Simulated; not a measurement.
**Zr: a line through a two-coordinate scan**

One line of a two-coordinate grid on Zr (Im-3m, No. 229; 1 atom in the cell): volume per atom is varied, at c/a of the conventional cell = 1.161.

Program: an electronic-structure code. Level of theory: DFT PBE, scalar-relativistic, plane waves, PAW. These are calculated values, not measurements.

### Step 1. The system as given

Symmetry: Im-3m, No. 229, cubic system. The conventional cell has a = 3.575 Å, b = 3.575 Å, c = 3.575 Å, α = 90.00°, β = 90.00°, γ = 90.00°. Around Zr (site symmetry m-3m) lie 8 Zr at 3.10 Å.

As a file:

```
CELL_PARAMETERS angstrom
-1.78728 1.78728 1.78728
1.78728 -1.78728 1.78728
1.78728 1.78728 -1.78728
ATOMIC_POSITIONS crystal
Zr 0.00000 0.00000 0.00000
```

It is the result of an earlier relaxation at this level (volume 22.84 Å³/atom; gap on the mesh: none (metal)).

### Step 2. The scan

The energy is mapped over volume and the cell's shape.

The axes are (1) volume per atom: 7 values from 21.01 to 24.66 Å³; (2) c/a of the conventional cell: 9 values from 0.861 to 1.566.

Nothing else is relaxed (symmetry fixes all fractional coordinates). Energies count from the relaxed crystal. Points are written as (first, second).

### Step 3. The run at (21.01 Å³, 1.161)

Input file input.yaml:

```yaml
crystal:
  lattice:
    - [-1.6538127837, 1.6538127837, 1.9204074045]
    - [1.6538127837, -1.6538127837, 1.9204074045]
    - [1.6538127837, 1.6538127837, -1.9204074045]
  atoms:
    - { symbol: Zr, position: [0.0, 0.0, 0.0] }
basis:
  ecutwfc: 420
kpoints:
  mp_grid: { grid: [20, 20, 20] }
hamiltonian:
  xc: pbe
scf:
  occupations: { method: gaussian, width: 0.15 }
output:
  forces: true
  stress: true
  eigenvalues: true
```

Run with:

```bash
dft run input.yaml --threads 1 --pin off --max-ram 2048MiB --backend cpu --events-out ev --progress --plain --runs-dir out
```

What it wrote, cut to the lines that bear on the results:

```text
Warning: RAYON_NUM_THREADS=1 ignored (pool sized by the plan → 1); use --threads N
[...]
Pseudopotentials: kind: paw
Pseudopotential: Zr, paw, valence charge 12, recommended cutoff 420 eV (normal), Zr.paw
Functional definition: PBE
[...]
Crystal: 1 atoms, lattice volume = 21.010 Å³
Basis set: ecut = 420 eV, 403 PW (Γ), exchange–correlation on 48×48×48 points (8 copies of the dense FFT grid, shifted against one another)
Bands: 10, of which v1, the nominal top of the filled ones, is band 6 counted from 1 (5 counted from 0)
Symmetry: 16 space group operations
Space group: I4/mmm (ITA 139), of the structure as read, at distance tolerance 2.8e-5 Å
k-points: 641 of 8000
[...]
SCF iter   1: F=—  HF=-4183.717273 eV  |F-HF|=—  |Δ(HF+E_count)|=         —  Δρ=3.22e-3  dr2=1.09e-3  ethr=1.77e-3  ⟨swp⟩=5.0  Hψ=36136  notcnv=0
[...]
SCF iter   6: F=-4183.717199 eV  HF=-4183.717199 eV  |F-HF|=6.37e-12  |Δ(HF+E_count)|=  4.94e-10  Δρ=7.11e-7  dr2=4.26e-11  ethr=2.01e-11  ⟨swp⟩=1.5  Hψ=19471  notcnv=0
[...]
SCF converged after 6 iterations
Free energy (F): -4183.717199 eV
[...]
E sigma→0 (E₀):  -4183.708089 eV
Entropy (-TS):   -0.018219 eV (-18.219 meV/atom)
Fermi energy:    15.513183 eV
[...]
--- Forces (eV/Å), atoms counted from 1 ---
  atom   1  Zr    -0.00000000    -0.00000000     0.00000000
[...]
--- Stress (GPa, compression-positive) ---
        9.113747      -0.000000       0.000000
       -0.000000       9.113747       0.000000
       -0.000000      -0.000000       9.247834
  P = ⅓ Tr σ = 9.1584 GPa (91.584 kbar)
--- Band table (eV; the first three rows and the last of 641) ---
  k-point 0: bands = ["-32.8599", "-10.2091", "-10.2091", "-10.2049", "9.9510", "16.3016", "16.3016", "17.7696", "18.1848", "20.0946"]
[...]
```

It took 5.9 s on 1 thread of Arm Neoverse V2, shared host; peak memory 0.41 GiB.

On the map this point reads 45 meV/atom.

### Step 4. The run at (21.62 Å³, 1.161)

Input file input.yaml:

```yaml
crystal:
  lattice:
    - [-1.6696400781, 1.6696400781, 1.9387860587]
    - [1.6696400781, -1.6696400781, 1.9387860587]
    - [1.6696400781, 1.6696400781, -1.9387860587]
  atoms:
    - { symbol: Zr, position: [0.0, 0.0, 0.0] }
basis:
  ecutwfc: 420
kpoints:
  mp_grid: { grid: [20, 20, 20] }
hamiltonian:
  xc: pbe
scf:
  occupations: { method: gaussian, width: 0.15 }
output:
  forces: true
  stress: true
  eigenvalues: true
```

Run with:

```bash
dft run input.yaml --threads 1 --pin off --max-ram 2048MiB --backend cpu --events-out ev --progress --plain --runs-dir out
```

What it wrote, cut to the lines that bear on the results:

```text
Warning: RAYON_NUM_THREADS=1 ignored (pool sized by the plan → 1); use --threads N
[...]
[... 3 set-up lines as earlier in the session ...]
[...]
Crystal: 1 atoms, lattice volume = 21.619 Å³
Basis set: ecut = 420 eV, 411 PW (Γ), exchange–correlation on 48×48×48 points (8 copies of the dense FFT grid, shifted against one another)
Bands: 10, of which v1, the nominal top of the filled ones, is band 6 counted from 1 (5 counted from 0)
[... 2 set-up lines as earlier in the session ...]
k-points: 641 of 8000
[...]
SCF iter   1: F=—  HF=-4183.746025 eV  |F-HF|=—  |Δ(HF+E_count)|=         —  Δρ=2.93e-3  dr2=9.48e-4  ethr=1.77e-3  ⟨swp⟩=5.0  Hψ=36093  notcnv=0
[...]
SCF iter   6: F=-4183.745844 eV  HF=-4183.745844 eV  |F-HF|=6.37e-12  |Δ(HF+E_count)|=   2.82e-9  Δρ=9.43e-7  dr2=6.86e-11  ethr=5.40e-11  ⟨swp⟩=1.8  Hψ=19751  notcnv=0
[...]
SCF converged after 6 iterations
Free energy (F): -4183.745844 eV
[...]
E sigma→0 (E₀):  -4183.736141 eV
Entropy (-TS):   -0.019406 eV (-19.406 meV/atom)
Fermi energy:    15.019420 eV
[...]
--- Forces (eV/Å), atoms counted from 1 ---
  atom   1  Zr    -0.00000000     0.00000000    -0.00000000
[...]
--- Stress (GPa, compression-positive) ---
        5.774345       0.000000       0.000000
        0.000000       5.774345       0.000000
        0.000000       0.000000       6.380736
  P = ⅓ Tr σ = 5.9765 GPa (59.765 kbar)
--- Band table (eV; the first three rows and the last of 641) ---
  k-point 0: bands = ["-33.4035", "-10.8068", "-10.8068", "-10.8030", "9.4863", "15.8058", "15.8058", "17.2243", "17.6371", "19.4727"]
[...]
```

Run time: 6.1 s. Hardware: 1 thread of Arm Neoverse V2, shared host; peak memory 0.42 GiB.

On the map this point reads 17 meV/atom.

### Step 5. Point (22.23 Å³, 1.161)

Input file input.yaml:

```yaml
crystal:
  lattice:
    - [-1.6851728616, 1.6851728616, 1.9568227269]
    - [1.6851728616, -1.6851728616, 1.9568227269]
    - [1.6851728616, 1.6851728616, -1.9568227269]
  atoms:
    - { symbol: Zr, position: [0.0, 0.0, 0.0] }
basis:
  ecutwfc: 420
kpoints:
  mp_grid: { grid: [20, 20, 20] }
hamiltonian:
  xc: pbe
scf:
  occupations: { method: gaussian, width: 0.15 }
output:
  forces: true
  stress: true
  eigenvalues: true
  write_density: true
  write_potential: true
  elf: true
  volumetric_format: npy
```

Run with:

```bash
dft run input.yaml --threads 1 --pin off --max-ram 2048MiB --backend cpu --events-out ev --progress --plain --runs-dir out
```

What it wrote, cut to the lines that bear on the results:

```text
Warning: RAYON_NUM_THREADS=1 ignored (pool sized by the plan → 1); use --threads N
[...]
[... 3 set-up lines as earlier in the session ...]
[...]
Crystal: 1 atoms, lattice volume = 22.228 Å³
Basis set: ecut = 420 eV, 451 PW (Γ), exchange–correlation on 48×48×48 points (8 copies of the dense FFT grid, shifted against one another)
Bands: 10, of which v1, the nominal top of the filled ones, is band 6 counted from 1 (5 counted from 0)
[... 2 set-up lines as earlier in the session ...]
k-points: 641 of 8000
[...]
SCF iter   1: F=—  HF=-4183.763354 eV  |F-HF|=—  |Δ(HF+E_count)|=         —  Δρ=2.65e-3  dr2=8.38e-4  ethr=1.77e-3  ⟨swp⟩=5.0  Hψ=36082  notcnv=0
[...]
SCF iter   6: F=-4183.763083 eV  HF=-4183.763083 eV  |F-HF|=2.86e-10  |Δ(HF+E_count)|=   2.58e-9  Δρ=2.87e-6  dr2=7.15e-10  ethr=6.41e-11  ⟨swp⟩=4.1  Hψ=30447  notcnv=0
[...]
SCF converged after 6 iterations
Free energy (F): -4183.763083 eV
[...]
E sigma→0 (E₀):  -4183.752712 eV
Entropy (-TS):   -0.020742 eV (-20.742 meV/atom)
Fermi energy:    14.550304 eV
[...]
--- Forces (eV/Å), atoms counted from 1 ---
  atom   1  Zr     0.00000000     0.00000000    -0.00000000
[...]
--- Stress (GPa, compression-positive) ---
        2.812415       0.000000       0.000000
        0.000000       2.812415       0.000000
        0.000000      -0.000000       3.823420
  P = ⅓ Tr σ = 3.1494 GPa (31.494 kbar)
--- Band table (eV; the first three rows and the last of 641) ---
  k-point 0: bands = ["-33.9253", "-11.3761", "-11.3761", "-11.3725", "9.0509", "15.3333", "15.3333", "16.7049", "17.1150", "18.8806"]
[...]
```

It took 9.1 s on 1 thread of Arm Neoverse V2, shared host; peak memory 0.41 GiB.

Axes a, b and c in the maps are those of the conventional cell.

Density in the ac plane at y = 0.000 (fractional), which holds Zr.

Ten even steps from ' ' (0.15 e/Å³) to '@' (3.96 e/Å³):
```
@@@@@@%%++::..              ..::++%%@@@@
@@@@%%**==::                  ..--**%%@@
####++==::..                  ..::--++##
----::....                      ....::--
....                                  ..
                                        
                                        
                                        
                                        
                                        
                                        
                                        
                                        
                                        
....                                  ..
----::....                      ....::--
####++--::..                  ..::==++##
@@@@%%**--..                  ::==**%%@@
@@@@@@%%++::..              ..::++%%@@@@
**%%@@%%++--..              ..--++%%@@%%
```
Columns run along a and rows up along c, over one cell in 20 and 20 even steps from the bottom left corner. Atoms in the plane (fractional): Zr at (0.00, 0.00).

ELF in the same plane.

Ten even steps from ' ' (0.00) to '@' (0.78):
```
--++##@@@@##==::::--==--::::==##@@@@%%++
%%%%@@@@%%**--::--==++==--::--**%%@@@@%%
@@@@@@%%**==----==++**++==::::==**@@@@@@
%%%%##**==--::--++**##**++--::::==++##%%
====--::::::--==**######**==--::::::--==
::::::::::--==++**######**++==--::::::::
::::::----==++++************++====--::::
======++++++++++++++++++++++++++++++====
************++++==========++++**********
##########**++++==========++++**########
************++++==========++++**********
======++++++++++++++++++++++++++++++====
::::::--====++************++++==----::::
::::::::::--==++**######**++==--::::::::
====--::::::--==**######**==--::::::--==
%%%%##++==::::--++**##**++--::--==**##%%
@@@@@@@@**==::::==++**++==----==**%%@@@@
%%%%@@@@%%**--::--==++==--::--**%%@@@@%%
--++%%@@@@##==::::--==--::::==##@@@@##++
  ::**@@@@##==::::--==--::::==##@@@@**::
```
Columns run along a and rows up along c, over one cell in 20 and 20 even steps from the bottom left corner. Atoms in the plane (fractional): Zr at (0.00, 0.00).

Both are smooth PAW fields of the valence electrons: close to the nuclei they are not physical.

Outside the cores ELF peaks at 0.60 between the atoms, 2.0 Å from Zr.

That is −0.5 meV/atom from the zero.

### Step 6. Point (22.84 Å³, 1.161)

Input file input.yaml:

```yaml
crystal:
  lattice:
    - [-1.7004237296, 1.7004237296, 1.9745320348]
    - [1.7004237296, -1.7004237296, 1.9745320348]
    - [1.7004237296, 1.7004237296, -1.9745320348]
  atoms:
    - { symbol: Zr, position: [0.0, 0.0, 0.0] }
basis:
  ecutwfc: 420
kpoints:
  mp_grid: { grid: [20, 20, 20] }
hamiltonian:
  xc: pbe
scf:
  occupations: { method: gaussian, width: 0.15 }
output:
  forces: true
  stress: true
  eigenvalues: true
```

Run with:

```bash
dft run input.yaml --threads 1 --pin off --max-ram 2048MiB --backend cpu --events-out ev --progress --plain --runs-dir out
```

What it wrote, cut to the lines that bear on the results:

```text
Warning: RAYON_NUM_THREADS=1 ignored (pool sized by the plan → 1); use --threads N
[...]
[... 3 set-up lines as earlier in the session ...]
[...]
Crystal: 1 atoms, lattice volume = 22.837 Å³
Basis set: ecut = 420 eV, 471 PW (Γ), exchange–correlation on 48×48×48 points (8 copies of the dense FFT grid, shifted against one another)
Bands: 10, of which v1, the nominal top of the filled ones, is band 6 counted from 1 (5 counted from 0)
[... 2 set-up lines as earlier in the session ...]
k-points: 641 of 8000
[...]
SCF iter   1: F=—  HF=-4183.770520 eV  |F-HF|=—  |Δ(HF+E_count)|=         —  Δρ=2.39e-3  dr2=7.70e-4  ethr=1.77e-3  ⟨swp⟩=5.0  Hψ=36080  notcnv=0
[...]
SCF iter   6: F=-4183.770178 eV  HF=-4183.770178 eV  |F-HF|=1.10e-10  |Δ(HF+E_count)|=  9.25e-10  Δρ=1.69e-6  dr2=3.24e-10  ethr=3.67e-11  ⟨swp⟩=1.8  Hψ=19620  notcnv=0
[...]
SCF converged after 6 iterations
Free energy (F): -4183.770178 eV
[...]
E sigma→0 (E₀):  -4183.759126 eV
Entropy (-TS):   -0.022102 eV (-22.102 meV/atom)
Fermi energy:    14.103932 eV
[...]
--- Forces (eV/Å), atoms counted from 1 ---
  atom   1  Zr     0.00000000     0.00000000     0.00000000
[...]
--- Stress (GPa, compression-positive) ---
        0.181283       0.000000       0.000000
        0.000000       0.181283       0.000000
        0.000000       0.000000       1.532772
  P = ⅓ Tr σ = 0.6318 GPa (6.318 kbar)
--- Band table (eV; the first three rows and the last of 641) ---
  k-point 0: bands = ["-34.4262", "-11.9192", "-11.9192", "-11.9156", "8.6424", "14.8825", "14.8825", "16.2095", "16.6167", "18.3162"]
[...]
```

It took 6.7 s on 1 thread of Arm Neoverse V2, shared host; peak memory 0.42 GiB.

On the map this point reads −8 meV/atom.

### Step 7. The run at (23.45 Å³, 1.161)

Input file input.yaml:

```yaml
crystal:
  lattice:
    - [-1.7154072742, 1.7154072742, 1.9919309269]
    - [1.7154072742, -1.7154072742, 1.9919309269]
    - [1.7154072742, 1.7154072742, -1.9919309269]
  atoms:
    - { symbol: Zr, position: [0.0, 0.0, 0.0] }
basis:
  ecutwfc: 420
kpoints:
  mp_grid: { grid: [20, 20, 20] }
hamiltonian:
  xc: pbe
scf:
  occupations: { method: gaussian, width: 0.15 }
output:
  forces: true
  stress: true
  eigenvalues: true
```

Run with:

```bash
dft run input.yaml --threads 1 --pin off --max-ram 2048MiB --backend cpu --events-out ev --progress --plain --runs-dir out
```

What it wrote, cut to the lines that bear on the results:

```text
Warning: RAYON_NUM_THREADS=1 ignored (pool sized by the plan → 1); use --threads N
[...]
[... 3 set-up lines as earlier in the session ...]
[...]
Crystal: 1 atoms, lattice volume = 23.446 Å³
Basis set: ecut = 420 eV, 471 PW (Γ), exchange–correlation on 48×48×48 points (8 copies of the dense FFT grid, shifted against one another)
Bands: 10, of which v1, the nominal top of the filled ones, is band 6 counted from 1 (5 counted from 0)
[... 1 set-up line as earlier in the session ...]
Space group: I4/mmm (ITA 139), of the structure as read, at distance tolerance 2.9e-5 Å
k-points: 641 of 8000
[...]
SCF iter   1: F=—  HF=-4183.768634 eV  |F-HF|=—  |Δ(HF+E_count)|=         —  Δρ=2.16e-3  dr2=7.27e-4  ethr=1.77e-3  ⟨swp⟩=5.0  Hψ=36041  notcnv=0
[...]
SCF iter   6: F=-4183.768223 eV  HF=-4183.768223 eV  |F-HF|=3.63e-10  |Δ(HF+E_count)|=  3.28e-10  Δρ=2.10e-6  dr2=7.24e-10  ethr=4.11e-11  ⟨swp⟩=1.9  Hψ=21010  notcnv=0
[...]
SCF converged after 6 iterations
Free energy (F): -4183.768223 eV
[...]
E sigma→0 (E₀):  -4183.756541 eV
Entropy (-TS):   -0.023363 eV (-23.363 meV/atom)
Fermi energy:    13.678778 eV
[...]
--- Forces (eV/Å), atoms counted from 1 ---
  atom   1  Zr    -0.00000000     0.00000000     0.00000000
[...]
--- Stress (GPa, compression-positive) ---
       -2.163449       0.000000       0.000000
        0.000000      -2.163449       0.000000
        0.000000       0.000000      -0.529994
  P = ⅓ Tr σ = -1.6190 GPa (-16.190 kbar)
--- Band table (eV; the first three rows and the last of 641) ---
  k-point 0: bands = ["-34.9076", "-12.4377", "-12.4377", "-12.4340", "8.2582", "14.4519", "14.4519", "15.7366", "16.1404", "17.7775"]
[...]
```

Wall time 6.8 s (1 thread of Arm Neoverse V2, shared host); peak memory 0.42 GiB.

That is −6 meV/atom from the zero.

### Step 8. What came out

| volume per atom (Å³) | step | energy (meV/atom) | slope (meV/atom per Å³) | pressure (GPa) |
| --- | --- | --- | --- | --- |
| 21.01 | 3 | 45 | −57 | 9.2 |
| 21.62 | 4 | 17 | −37 | 6.0 |
| 22.23 | 5 | −0.5 | −20 | 3.1 |
| 22.84 | 6 | −8 | −4 | 0.6 |
| 23.45 | 7 | −6 | 10 | −1.6 |
| 24.05 | – | 4.4 | 23 | −3.6 |
| 24.66 | – | 22 | 34 | −5.5 |

Energies count from the relaxed crystal. Rows without a step come from runs not printed here or follow by symmetry. Slopes come from the forces and the stress, not from differences of energies.

The lowest point of the line is at 22.84 Å³, −8 meV/atom from the zero. A fit to energies and slopes at the lowest point and its two neighbours puts the minimum at 23.001 Å³, with a curvature of about 24 meV/atom per (Å³)². V·d²E/dV² there is about 87 GPa, a bulk modulus under this line's constraint. The highest point, at 21.01 Å³, lies 53 meV/atom above the lowest. This is one cut through a surface in two coordinates; the map's lowest point lies off it.
